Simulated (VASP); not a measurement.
InAg3, 4 atoms in the cell. It takes space group Pm-3m (No. 221, cubic). Conventional cell: a = 4.235 Å, b = 4.235 Å, c = 4.235 Å, α = 90.00°, β = 90.00°, γ = 90.00°. Around In (site symmetry m-3m) lie 12 Ag at 2.99 Å. Ag (site symmetry 4/mmm) is surrounded by 4 In at 2.99 Å and 8 Ag at 2.99 Å. 

* Program: VASP 6.6.1
* Task: single point
* Functional: PBE
* Potentials or basis: VASP PAW PBE potentials, release 64 (In_d, Ag)
* Cutoff: 520 eV
* k mesh: 10 × 10 × 10
* Occupations: gaussian, width 0.1 eV
* Spin: no spin polarisation
* Dipole correction: no
* Further INCAR settings: ALGO = Fast; EDIFF = 1e-07; NBANDS = 31

Potentials or basis: VASP PAW PBE potentials, release 64 (In_d, Ag).

Command:

```sh
$ cat potpaw_PBE.64/In_d/POTCAR potpaw_PBE.64/Ag/POTCAR > POTCAR
$ mpirun -np 1 vasp_std > vasp.out
```

Hardware: 1 thread of AMD EPYC 9R45 (Zen 5), with other jobs on the host.

**Question.** How long does it take, and how much memory?

**Answer.** Wall time 78 s on 1 thread of AMD EPYC 9R45 (Zen 5) (shared host), peak memory 0.22 GiB. Counts: scf iterations 17, k points 56.
